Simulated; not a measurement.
The following input was run with an electronic-structure code.

```yaml
crystal:
  lattice:
    - [4.3707, 0.0, 0.0]
    - [0.0, 4.4465, 0.0]
    - [0.0, 0.0, 2.8969]
  atoms:
    - { symbol: Co, position: [0.742, 0.653, 0.0] }
    - { symbol: Co, position: [0.242, 0.847, 0.5] }
    - { symbol: Co, position: [0.258, 0.347, 0.0] }
    - { symbol: Co, position: [0.758, 0.153, 0.5] }
    - { symbol: C, position: [0.0, 0.0, 0.0] }
    - { symbol: C, position: [0.5, 0.5, 0.5] }
basis:
  ecutwfc: 420
kpoints:
  mp_grid: { grid: [4, 4, 8] }
hamiltonian:
  xc: pbe
scf:
  occupations: { method: gaussian, width: 0.1 }
output:
  forces: true
  stress: true
  eigenvalues: true
relax:
  adjacent_minimum: "off"
  f_tol: 0.05
  max_steps: 80
  cell: { stress_tol: 0.5 }
```

Run as
```bash
dft run input.yaml --threads 1 --pin off --max-ram 2560MiB --backend cpu --events-out ev --progress --plain --runs-dir out
```

All numbers below come from DFT PBE, scalar-relativistic, plane waves, PAW.

From the run's log, abridged:

```
Pseudopotentials: kind: paw
Pseudopotential: Co, paw, valence charge 17, recommended cutoff 420 eV (normal)
Pseudopotential: C, paw, valence charge 4, recommended cutoff 420 eV (normal)
Functional definition: PBE
Crystal: 6 atoms, lattice volume = 56.299 Å³
Basis set: ecut = 420 eV, 1097 PW (Γ), exchange–correlation on 60×60×40 points (8 copies of the dense FFT grid, shifted against one another)
Bands: 46, of which v1, the nominal top of the filled ones, is band 38 counted from 1 (37 counted from 0)
Symmetry: 8 space group operations
Space group: Pnnm (ITA 58), of the structure as read, at distance tolerance 3.8e-5 Å
k-points: 45 of 128
Initial density: superposition of atomic densities (neutral atoms: chi_scale 0, normalization atom), corrected by the library's trained network
Initial wavefunctions: pseudopotential atomic-orbital guess
Functional: x = pbe(κ = 0.804, μ = 0.21951497), c = pbe(β = 0.06672455)
SCF iter   1: F=—  HF=-21005.851995 eV  |F-HF|=—  |Δ(HF+E_count)|=         —  Δρ=6.80e-3  dr2=1.03e-2  ethr=1.77e-3  ⟨swp⟩=6.1  Hψ=6781  notcnv=0  defer=4
SCF iter   2: F=—  HF=-21005.851487 eV  |F-HF|=—  |Δ(HF+E_count)|=   5.08e-4  Δρ=3.08e-3  dr2=2.01e-3  ethr=1.36e-5  ⟨swp⟩=2.1  Hψ=3755  notcnv=0  defer=4
SCF iter   3: F=—  HF=-21005.851202 eV  |F-HF|=—  |Δ(HF+E_count)|=   2.85e-4  Δρ=8.74e-4  dr2=3.34e-4  ethr=2.65e-6  ⟨swp⟩=1.7  Hψ=2311  notcnv=0  defer=4
SCF iter   4: F=—  HF=-21005.851170 eV  |F-HF|=—  |Δ(HF+E_count)|=   3.20e-5  Δρ=2.44e-4  dr2=3.53e-5  ethr=4.40e-7  ⟨swp⟩=2.1  Hψ=2629  notcnv=0  defer=4
SCF iter   5: F=—  HF=-21005.851282 eV  |F-HF|=—  |Δ(HF+E_count)|=   1.11e-4  Δρ=1.03e-4  dr2=4.43e-6  ethr=4.64e-8  ⟨swp⟩=2.1  Hψ=2731  notcnv=0  defer=4
SCF iter   6: F=—  HF=-21005.851281 eV  |F-HF|=—  |Δ(HF+E_count)|=   9.06e-7  Δρ=2.98e-5  dr2=3.23e-7  ethr=5.82e-9  ⟨swp⟩=2.3  Hψ=2849  notcnv=0  defer=4
SCF iter   7: F=-21005.851281 eV  HF=-21005.851281 eV  |F-HF|=3.54e-8  |Δ(HF+E_count)|=   4.01e-9  Δρ=1.56e-5  dr2=8.84e-8  ethr=1.32e-10  ⟨swp⟩=7.5  Hψ=8254  notcnv=0
SCF 1 converged in 7 iterations: F = -21005.851281 eV  dr2 = 8.84e-8
relax step   1: F+E_penalty+E_count = -21005.85128067 eV  Δ(F+E_penalty+E_count) = +0.000e0 eV  max|allowed force component| = 2.117e-1 eV/Å  Δτ_max = 0.0000 Å  P = -8.101 GPa  Ω = 56.299 Å³  (7 SCF iters, dr2 threshold 1.00e-7 eV, accepted)
Crystal: 6 atoms, lattice volume = 55.467 Å³
Basis set: ecut = 420 eV, 1073 PW (Γ), exchange–correlation on 60×60×40 points (8 copies of the dense FFT grid, shifted against one another)
Initial density: handed on by an earlier stage of this run
Initial wavefunctions: those handed on with the density
SCF iter   1: F=—  HF=-21005.890955 eV  |F-HF|=—  |Δ(HF+E_count)|=         —  Δρ=5.15e-3  dr2=1.29e-2  ethr=1.70e-5  ⟨swp⟩=1.0  Hψ=8284  notcnv=0
SCF iter   2: F=—  HF=-21005.889383 eV  |F-HF|=—  |Δ(HF+E_count)|=   1.57e-3  Δρ=2.19e-3  dr2=3.03e-3  ethr=1.70e-5  ⟨swp⟩=1.0  Hψ=2070  notcnv=0
SCF iter   3: F=—  HF=-21005.888802 eV  |F-HF|=—  |Δ(HF+E_count)|=   5.81e-4  Δρ=4.73e-4  dr2=1.43e-4  ethr=3.98e-6  ⟨swp⟩=2.0  Hψ=2368  notcnv=0
SCF iter   4: F=—  HF=-21005.888859 eV  |F-HF|=—  |Δ(HF+E_count)|=   5.67e-5  Δρ=2.29e-4  dr2=2.23e-5  ethr=1.89e-7  ⟨swp⟩=2.0  Hψ=2948  notcnv=0
SCF iter   5: F=—  HF=-21005.888854 eV  |F-HF|=—  |Δ(HF+E_count)|=   4.98e-6  Δρ=4.15e-5  dr2=1.22e-6  ethr=2.94e-8  ⟨swp⟩=2.1  Hψ=2534  notcnv=0
SCF iter   6: F=-21005.888853 eV  HF=-21005.888853 eV  |F-HF|=7.65e-8  |Δ(HF+E_count)|=   1.64e-7  Δρ=1.82e-5  dr2=1.59e-7  ethr=7.89e-10  ⟨swp⟩=5.0  Hψ=8212  notcnv=0
SCF 2 converged in 6 iterations: F = -21005.888853 eV  dr2 = 1.59e-7
relax step   2: F+E_penalty+E_count = -21005.88885339 eV  Δ(F+E_penalty+E_count) = -3.757e-2 eV  max|allowed force component| = 1.335e-1 eV/Å  Δτ_max = 0.0032 Å  P = -4.238 GPa  Ω = 55.467 Å³  energy of the carried Pulay correction = +1.774e-3 eV  (6 SCF iters, dr2 threshold 6.00e-7 eV, accepted)
Crystal: 6 atoms, lattice volume = 54.580 Å³
SCF iter   1: F=—  HF=-21005.907345 eV  |F-HF|=—  |Δ(HF+E_count)|=         —  Δρ=5.79e-3  dr2=1.62e-2  ethr=2.05e-5  ⟨swp⟩=1.1  Hψ=8297  notcnv=0
SCF iter   2: F=—  HF=-21005.905302 eV  |F-HF|=—  |Δ(HF+E_count)|=   2.04e-3  Δρ=2.55e-3  dr2=4.03e-3  ethr=2.05e-5  ⟨swp⟩=1.0  Hψ=2070  notcnv=0
SCF iter   3: F=—  HF=-21005.904509 eV  |F-HF|=—  |Δ(HF+E_count)|=   7.93e-4  Δρ=5.34e-4  dr2=1.82e-4  ethr=5.31e-6  ⟨swp⟩=2.0  Hψ=2390  notcnv=0
SCF iter   4: F=—  HF=-21005.904523 eV  |F-HF|=—  |Δ(HF+E_count)|=   1.36e-5  Δρ=2.90e-4  dr2=3.54e-5  ethr=2.40e-7  ⟨swp⟩=2.0  Hψ=2981  notcnv=0
SCF iter   5: F=—  HF=-21005.904515 eV  |F-HF|=—  |Δ(HF+E_count)|=   7.55e-6  Δρ=5.79e-5  dr2=1.89e-6  ethr=4.65e-8  ⟨swp⟩=2.1  Hψ=2560  notcnv=0
SCF iter   6: F=-21005.904515 eV  HF=-21005.904515 eV  |F-HF|=1.65e-7  |Δ(HF+E_count)|=   2.91e-7  Δρ=2.38e-5  dr2=2.68e-7  ethr=7.89e-10  ⟨swp⟩=5.4  Hψ=8515  notcnv=0
SCF 3 converged in 6 iterations: F = -21005.904515 eV  dr2 = 2.68e-7
relax step   3: F+E_penalty+E_count = -21005.90451461 eV  Δ(F+E_penalty+E_count) = -1.566e-2 eV  max|allowed force component| = 2.239e-2 eV/Å  Δτ_max = 0.0059 Å  P = +0.338 GPa  Ω = 54.580 Å³  energy of the carried Pulay correction = +3.694e-3 eV  (6 SCF iters, dr2 threshold 6.00e-7 eV, accepted)
Initial wavefunctions: pseudopotential atomic-orbital guess (no wavefunctions were taken with the density)
SCF iter   1: F=—  HF=-21005.901276 eV  |F-HF|=—  |Δ(HF+E_count)|=         —  Δρ=2.26e-4  dr2=4.70e-6  ethr=1.43e-7  ⟨swp⟩=3.4  Hψ=12121  notcnv=0
SCF iter   2: F=—  HF=-21005.901330 eV  |F-HF|=—  |Δ(HF+E_count)|=   5.45e-5  Δρ=1.31e-4  dr2=2.08e-6  ethr=6.19e-9  ⟨swp⟩=1.9  Hψ=2605  notcnv=0
SCF iter   3: F=—  HF=-21005.901330 eV  |F-HF|=—  |Δ(HF+E_count)|=   2.15e-8  Δρ=1.95e-5  dr2=7.14e-8  ethr=2.74e-9  ⟨swp⟩=2.5  Hψ=2903  notcnv=0
SCF iter   4: F=—  HF=-21005.901330 eV  |F-HF|=—  |Δ(HF+E_count)|=   1.68e-8  Δρ=4.08e-6  dr2=1.13e-8  ethr=9.40e-11  ⟨swp⟩=2.1  Hψ=3059  notcnv=0
SCF iter   5: F=-21005.901330 eV  HF=-21005.901330 eV  |F-HF|=1.52e-9  |Δ(HF+E_count)|=   2.66e-9  Δρ=2.25e-6  dr2=2.57e-9  ethr=1.48e-11  ⟨swp⟩=2.0  Hψ=3789  notcnv=0
SCF iter   6: F=-21005.901330 eV  HF=-21005.901330 eV  |F-HF|=6.18e-11  |Δ(HF+E_count)|=  3.60e-10  Δρ=7.24e-7  dr2=1.96e-10  ethr=3.39e-12  ⟨swp⟩=2.2  Hψ=6677  notcnv=0
SCF 4 converged in 6 iterations: F = -21005.901330 eV  dr2 = 1.96e-10
SCF converged after 6 iterations
Free energy (F): -21005.901330 eV
Harris-Foulkes:  -21005.901330 eV  (|F-HF|=6.18e-11)
Internal energy: -21005.878598 eV  (E = F + TS)
E sigma→0 (E₀):  -21005.889964 eV
Entropy (-TS):   -0.022733 eV (-3.789 meV/atom)
Fermi energy:    17.564498 eV
--- Per-component energies (eV) ---
  E_band       = -981.263728
  E_kinetic    = 1999.191934
  E_local      = -12197.964632  (includes V_loc(G=0)·N_el)
  E_nonlocal   = 1877.174011
  E_hartree    = 5127.802964
  E_xc         = -734.031282
  E_vxc        = -942.720863  (∫ρ·V_xc dr)
  E_paw        = -6261.290305  (= ΣΔE_a)
  E_vpaw       = -1972.549138  (= ΣTr[D̂ρ^β])
  E_aug_tail   = 0.000345  (compensation charges beyond the density's cutoff)
  E_ewald      = -10816.761632
  E_smearing   = -0.022733  (= −TS)
--- Forces (eV/Å), atoms counted from 1 ---
  atom   1  Co    -0.00945300    -0.02241501     0.00000000
  atom   2  Co    -0.00945300     0.02241501     0.00000000
  atom   3  Co     0.00945300     0.02241501     0.00000000
  atom   4  Co     0.00945300    -0.02241501     0.00000000
  atom   5  C      0.00000000     0.00000000     0.00000000
  atom   6  C      0.00000000     0.00000000     0.00000000
--- Stress (GPa, compression-positive) ---
        0.329743       0.000000       0.000000
        0.000000       0.341609       0.000000
        0.000000       0.000000       0.124784
  P = ⅓ Tr σ = 0.2654 GPa (2.654 kbar)
--- Band table (eV; the first three rows and the last of 45) ---
  k-point 0: bands = ["-77.3807", "-77.3549", "-77.3496", "-77.3448", "-41.0639", "-40.9395", "-40.9291", "-40.8792", "-40.7309", "-40.6866", "-40.6613", "-40.6518", "-40.4375", "-40.3481", "-40.3225", "-40.3141", "3.3417", "6.0185", "10.4856", "11.0478", "11.8944", "12.4836", "13.0228", "13.5067", "14.1102", "14.2846", "15.3015", "15.5789", "15.5967", "15.8341", "16.0710", "16.1462", "16.2441", "16.3314", "16.9843", "17.1812", "17.5672", "17.6152", "18.3129", "18.9443", "19.0985", "19.2950", "20.2009", "20.7424", "22.8593", "23.2323"]
  k-point 1: bands = ["-77.3792", "-77.3542", "-77.3503", "-77.3448", "-41.0583", "-40.9360", "-40.9337", "-40.8803", "-40.7338", "-40.6916", "-40.6683", "-40.6609", "-40.4327", "-40.3469", "-40.3264", "-40.3156", "3.5558", "6.0660", "10.7166", "11.2529", "11.6657", "12.5313", "13.0180", "13.5311", "13.6534", "14.5019", "15.1433", "15.4151", "15.7876", "15.7879", "15.8602", "16.1785", "16.3403", "16.4044", "17.0738", "17.0841", "17.4430", "17.5031", "18.4961", "18.8987", "19.1862", "19.4773", "20.3244", "20.8313", "22.4405", "23.2531"]
  k-point 2: bands = ["-77.3747", "-77.3526", "-77.3521", "-77.3449", "-41.0426", "-40.9471", "-40.9265", "-40.8838", "-40.7396", "-40.7035", "-40.6856", "-40.6840", "-40.4190", "-40.3436", "-40.3377", "-40.3197", "4.1539", "6.1586", "11.1745", "11.3380", "11.7747", "12.4970", "12.6448", "13.0037", "14.0029", "14.7224", "14.8027", "15.2125", "15.3371", "15.4891", "16.0857", "16.4572", "16.5861", "16.6351", "16.9498", "17.1773", "17.2757", "17.4050", "18.3747", "18.6730", "19.2869", "20.4933", "20.6173", "20.8560", "21.1909", "23.7845"]
  k-point 44: bands = ["-77.3577", "-77.3577", "-77.3515", "-77.3515", "-41.0084", "-41.0084", "-40.9008", "-40.9008", "-40.7265", "-40.7265", "-40.7140", "-40.7140", "-40.3707", "-40.3707", "-40.3294", "-40.3294", "5.8659", "5.8659", "11.1363", "11.1363", "11.8002", "11.8002", "12.9493", "12.9493", "14.4736", "14.4736", "14.7259", "14.7259", "16.0363", "16.0363", "16.3372", "16.3372", "16.7713", "16.7713", "16.9802", "16.9802", "17.2125", "17.2125", "17.7658", "17.7658", "19.3001", "19.3001", "19.5460", "19.5460", "24.8089", "24.8089"]
--- Relaxed structure (3 steps of the walk, 3 accepted, 1 SCFs on fresh bases) ---
  F+E_penalty+E_count = -21005.90133023 eV   max|allowed force component| = 2.242e-2 eV/Å   (the final SCF, on the basis selected at the relaxed cell)
  cell:  # Å, volume = 54.5795 Å³
    - [4.35953393, 0.0, 0.0]
    - [0.0, 4.36029330, 0.0]
    - [0.0, 0.0, 2.87126948]
  atoms:
    - { symbol: Co, position: [0.74054791, 0.65156725, 0.0] }
    - { symbol: Co, position: [0.24054791, 0.84843274, 0.5] }
    - { symbol: Co, position: [0.25945208, 0.34843274, 0.0] }
    - { symbol: Co, position: [0.75945208, 0.15156725, 0.5] }
    - { symbol: C, position: [0.0, 0.0, 0.0] }
    - { symbol: C, position: [0.5, 0.5, 0.5] }
```

The relaxation met its thresholds.

The k mesh is coarse.

Run time: the PBE cell relaxation behind this (6 atoms in its input) needed 13 s on one thread (processor not recorded). The program was a development build.
